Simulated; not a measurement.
A first try at a Berry-phase polarisation of LiF, space group P6_3mc, using the program's Python interface.

The script, `berry_lif.py`:
```python
'''Change of polarisation in LiF when one atom moves.'''

import logging
import sys

import dft as az
import numpy as np

logging.basicConfig(stream=sys.stdout, format='%(name)s: %(message)s')
logger = logging.getLogger('calc')
logger.setLevel(logging.INFO)

lattice = az.Lattice.of(
    (3.06094, 0.0, 0.0),
    (-1.53047, 2.650852, 0.0),
    (0.0, 0.0, 4.807325),
)
sites = [
    ('Li', (1 / 3, 2 / 3, 0.381154)),
    ('Li', (2 / 3, 1 / 3, 0.881154)),
    ('F', (1 / 3, 2 / 3, 0.993844)),
    ('F', (2 / 3, 1 / 3, 0.493844)),
]
cell = az.Crystal(lattice=lattice)
for symbol, position in sites:
    cell = cell.atom(symbol, position)

def solve(structure):
    return (
        structure.calculation()
        .functional('r2scan')
        .basis(39 * az.Ry)
        .kpoints(6, 6, 3)
        .pseudopotentials('gth')
        .occupations('fixed')
        .polarization(string_points=6)
        .run()
        .polarization()
    )


vectors = np.array(cell.lattice.vectors)
shifted = cell.move(1, to=np.array(cell.sites[1].position) + 0.02 * np.linalg.inv(vectors)[2])
before, after = solve(cell), solve(shifted)
for label, p in (('as typed', before), ('shifted', after)):
    print(label, 'reduced polarisation:', [round(axis.reduced, 4) for axis in p.axes], 'modulo', p.modulus)
# take the change on the nearest branch, then turn it into a dipole per cell
change = np.array([b.reduced - a.reduced for a, b in zip(before.axes, after.axes)])
change -= before.modulus * np.round(change / before.modulus)
dipole = change @ vectors
print('dipole change (e A):', np.round(dipole, 4) + 0.0)
print('column of the Born charge of', cell.sites[1].symbol, 'for a shift along z:', np.round(dipole / 0.02, 2) + 0.0)
```

Running `python berry_lif.py` prints:
```text
Traceback (most recent call last):
  File "berry_lif.py", line 44, in <module>
    before, after = solve(cell), solve(shifted)
                    ~~~~~^^^^^^
  File "berry_lif.py", line 34, in solve
    .pseudopotentials('gth')
     ~~~~~~~~~~~~~~~~^^^^^^^
  ...
dft.errors.InputError: .pseudopotentials('gth'): not one of nc, nc_fr, paw, paw_fr, all_electron  [hamiltonian.pseudopotentials.kind]
```
(Library frames cut from the traceback.)

Find the fault and give the corrected script.

The fault: that kind of potential isn't served. The correction:

```diff
--- before
+++ after
@@ -33,3 +33,2 @@
         .kpoints(6, 6, 3)
-        .pseudopotentials('gth')
         .occupations('fixed')
```

The mended script runs so:

```console
$ python berry_lif.py
as typed reduced polarisation: [10.0, 10.0, 13.7741] modulo 1
shifted reduced polarisation: [10.0, 10.0, 13.7782] modulo 1
dipole change (e A): [0.     0.     0.0199]
column of the Born charge of Li for a shift along z: [0.   0.   0.99]
```

Reading the output:
- The structure comes from a database of computed cells and needn't be a stable or known phase.
- Polarisation is defined up to a quantum, so only the change along a continuous path has meaning.
- Wall time of the script: 14 s on 1 thread of Intel(R) Xeon(R) Platinum 8259CL CPU @ 2.50GHz (Skylake/Cascade Lake), on a shared host, peak memory 0.48 GiB.

(Lines on the test bed's own set-up are left out of the output.)
